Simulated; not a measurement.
**BP (P6_3mc), a vibration from a frozen displacement**

These are results of an electronic-structure code, DFT PBE, scalar-relativistic, plane waves, PAW, not measurements. The runs took a 420 eV cutoff, a Γ-centred 12×12×6 mesh and Gaussian smearing (0.05 eV). No spin polarisation. Energies are free energies at this smearing, counted from the undisturbed cell; pressure is positive in compression.

Reference structure (as given, not relaxed at this level; it stands at 1.7 GPa; this wurtzite form isn't the usual structure):

```xyz
4
Lattice="3.1883 0.0000 0.0000 -1.5942 2.7612 0.0000 0.0000 0.0000 5.2901" Properties=species:S:1:pos:R:3 pbc="T T T"
B     1.5942    0.9204    2.6472
B     0.0000    1.8408    0.0022
P     1.5942    0.9204    4.6267
P     0.0000    1.8408    1.9816
```

Every P atom is moved by x along the Cartesian unit vector (0.000, 0.000, 1.000); the cell and all other atoms stay fixed. The cell's volume is 46.57 Å³; the moved atoms weigh 61.948 u together and the others 21.620 u.

```csv
x (Å),ΔE (meV/cell),total force on the moved atoms along the move (eV/Å),pressure (GPa)
-0.5000,7414.76,38.2148,40.7383
-0.3750,3661.37,22.9816,18.9438
-0.2500,1461.88,12.8662,7.5061
-0.1250,328.71,5.5742,2.6739
0.0000,0.00,-0.0098,1.6674
0.1250,252.47,-3.7216,3.2470
0.2500,843.16,-5.3644,6.0568
0.3750,1537.45,-5.5172,9.2504
0.4375,1865.85,-4.9980,10.6882
0.5000,2154.95,-4.1448,11.9042
```

Q: What frequency belongs to this motion?

A: The force constant is k = −dF/dx = 37.183 eV/Å², from the parabola through x = -0.1250, 0 and 0.1250. In every cell the moved atoms swing against the rest, so the mass is μ = m₁m₂/(m₁ + m₂) = 16.027 u, and ν̃ = 521.5 cm⁻¹ × √(|k|/μ) = 794 cm⁻¹, at this cell's pressure of 1.7 GPa. To first order in x, and within 1 %, the force on every atom lies along the move and, within each of the two groups, in proportion to the atom's mass, so this is itself a mode at the zone centre of this cell, taken without macroscopic field (the transverse frequency in a polar insulator).

Q: How far does the harmonic law reach?

A: At x = -0.500 Å, kx²/2 = 4647.90 meV against the computed 7414.76 meV (+59.5 %): the well stiffens in this direction at large amplitude.

The gap closes along the scan, which can put kinks into the curve.

The high frequency of 794 cm⁻¹ reflects stiff, strongly covalent B–P bonds and the light boron atom, which dominates the reduced mass. The well is markedly lopsided, and the geometry explains why. Negative x drives each P head-on into the B atom below it along c, so overlap repulsion between the closed shells and bonding pairs rises steeply. Positive x stretches that axial bond and flattens the buckled B–P layer. There the well softens: at 0.5000 Å the energy is 2154.95 meV, less than half the harmonic 4647.90 meV.

The restoring force also peaks near 0.3750 Å and then weakens, as expected on approach to the planar, h-BN-like arrangement. In that arrangement a mirror plane makes the axial force vanish, and beyond it lies the wurtzite structure of opposite polarity. The soft side is therefore the start of a polarity-reversal path rather than simple bond breaking. The scan stops short of the planar point, and relaxing the cell would probably lower the barrier, so these energies don't give a switching barrier.

Timing: 10 of the runs behind this (PBE single point; inputs of 4 atoms) took 3.1 to 8.7 s of wall time each (median 7.7 s), on 1 to 2 threads of Arm Neoverse V1 (where recorded). Some hosts were shared, so the times are rough. The program was a development build.
